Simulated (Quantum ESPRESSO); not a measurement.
FeBiO3: equation of state with LDA

FeBiO3:

```
Bi Fe O
1.0
     2.96801    1.71358    4.20894
    -2.96801    1.71358    4.20894
     0.00000   -3.42716    4.20894
Bi Fe O
1 1 3
Direct
  0.01977 0.01977 0.01977
  0.27447 0.27447 0.27447
  0.60520 0.21091 0.00365
  0.00365 0.60520 0.21091
  0.21091 0.00365 0.60520
```

Measurements of this composition are mostly on another form, of space group No. 161.

```json
{
 "Program": "Quantum ESPRESSO 7.5",
 "Task": "equation of state",
 "Functional": "LDA",
 "Potentials or basis": "PseudoDojo 0.4.1 SR LDA standard",
 "Cutoff": "1225 eV",
 "Density cutoff": "4898 eV",
 "k mesh": "4 × 4 × 4",
 "Occupations": "fermi-dirac, width 0.05 eV",
 "Spin": "collinear spin, ferromagnetic start",
 "Starting moments": "[0.0, 3.0, 0.0, 0.0, 0.0] μB",
 "Form of the LDA correlation": "PW92",
 "Mixing beta": "0.3",
 "Most SCF iterations": "120",
 "SCF threshold": "1e-09 Ry"
}
```

The equilibrium volume is 23.97 Å³/atom (rough: see the caveat). The bulk modulus at fixed shape and positions is 71 GPa (rough).

Energy against volume, from the lowest point:
```
volume (Å³/atom)  energy (meV/atom)
          24.146               0.00
          24.660               3.89
          25.174              12.02
          25.688              23.98
          26.201              39.40
          26.715              57.93
          27.229              79.26
```

All runs of the series together: 9.6 min on 2 threads of AMD EPYC 9R45 96-Core Processor (Zen 5) (shared host).

Caveat: the minimum lies near or beyond the end of the volumes run; the cell was scaled at fixed shape and fractional positions, which overstates the stiffness of a crystal with free parameters, most of all of layers and chains.
